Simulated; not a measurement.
Runs of the program on PtS. The structure is tetragonal, space group P4_2/mmc (No. 131). The conventional cell has a = 3.494 Å, b = 3.494 Å, c = 6.116 Å, α = 90.00°, β = 90.00°, γ = 90.00°. Pt (site symmetry mmm) has 4 S at 2.32 Å as nearest neighbours. S (site symmetry -4m2) is surrounded by 4 Pt at 2.32 Å. The cell comes from a database or a generator and needn't be the stable form of this composition.

```tsv
level	gap on the mesh (eV)	pressure (GPa)
PBEsol	0.45	(a)
PBE	(b)	(c)
LDA	0.41	-5.9
r2SCAN	0.81	0.0
```

Alike in all rows: task band structure; potentials or basis all-electron LAPW, scalar-relativistic; no spin polarisation; cell as given; k mesh 8 × 8 × 5; cutoff (eV) 281; smearing fermi-dirac 0.05 eV; basis error allowed 0.002 eV/atom.

**Question.** Fill in the values left out.

**Answer.** (a) -3.0; (b) 0.49; (c) 2.6.

Caveats: spin-orbit coupling is left out, which moves the levels of the heavy elements.

A k mesh can miss the band edges, and the runs leave out spin-orbit coupling on Pt.

Wall-clock times with 4 atoms in the input: r2SCAN band structure, 40 s; PBEsol band structure, 41 s; LDA band structure, 41 s; PBE band structure, 44 s. They ran on 2 threads of Intel Xeon Platinum 8259CL (Skylake/Cascade Lake). This isn't a like-for-like benchmark. The hosts were shared, and the program was a development build.
